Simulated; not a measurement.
# Migration of F in AlN

All numbers below come from DFT PBE, scalar-relativistic, plane waves, PAW. (420 eV cutoff, 2×2×2 k-mesh, Gaussian smearing of 0.02 eV, no spin polarisation)

Host crystal, relaxed:

```
Al N
1.0
     3.13021    0.00000    0.00000
    -1.56510    2.71084    0.00000
     0.00000    0.00000    5.01804
Al N
2 2
Direct
  0.66667 0.33333 0.49923
  0.33333 0.66667 0.99923
  0.66667 0.33333 0.88077
  0.33333 0.66667 0.38077
```

In a supercell of 32 host sites with charge -1, interstitial F hops to an equivalent place, moving 2.51 Å between the relaxed ends. Climbing-image nudged elastic band at fixed cell with images 0 (start) to 6 (end), the path measured over all atoms, converged to 0.05 eV/Å; the order of the saddle wasn't checked, and the small cell leaves errors of about a tenth of an eV.

Supercell rows in host cell vectors: 0 -2 0; -2 0 0; 0 0 -2. F was set at (0.000, 0.000, 0.458) of the host cell.

At the relaxed start F has 3 Al at 1.88 Å, 6 N at 2.31 Å.

Task: What barrier does the band give, and what surrounds the atom at the top?

Result: 2.95 eV at image 3, where F has 3 Al at 1.86 Å, 3 N at 2.04 Å.

Cost: 1 run of about 8 core-minutes, on Arm Neoverse V2 (shared hosts).